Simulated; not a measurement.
Co2N: tuning threads

Co2N:

```
Co N
1.0
     4.34430    0.00000    0.00000
     0.00000    4.60560    0.00000
     0.00000    0.00000    2.85350
Co N
4 2
Direct
  0.76100 0.17500 0.50000
  0.26100 0.32500 0.00000
  0.23900 0.82500 0.50000
  0.73900 0.67500 0.00000
  0.50000 0.50000 0.50000
  0.00000 0.00000 0.00000
```

- Program: an electronic-structure code
- Task: tuning run
- Functional: PBE
- Potentials or basis: all-electron LAPW, scalar-relativistic
- Cutoff: 418 eV (chosen from the basis error)
- Basis error allowed: 0.002 eV/atom
- k mesh: 6 × 6 × 9
- Occupations: fermi-dirac, width 0.05 eV
- Spin: collinear spin, ferromagnetic start
- Starting moments: [2.0, 2.0, 2.0, 2.0, 0.0, 0.0] μB

These are the settings of the first run; the series varies threads, with any setting tied to it.

Hardware: Arm Neoverse N1.

```tsv
threads	energy less the last converged row (meV/atom)	SCF cycles	wall time (s)	peak memory (GiB)
56	0.00	18	20	2.9
32	0.00	18	28	2.3
16	0.00	18	50	1.8
8	0.00	18	94	1.6
4	0.00	18	180	1.5
```

Fastest here: 56 (20 s); slowest of those that converged: 4 (180 s). These are single runs, one after another on one machine, so differences under about a fifth mean little.

Caveat: the starting moments collapsed, and a magnetic state may lie lower; the starting moments weren't kept.
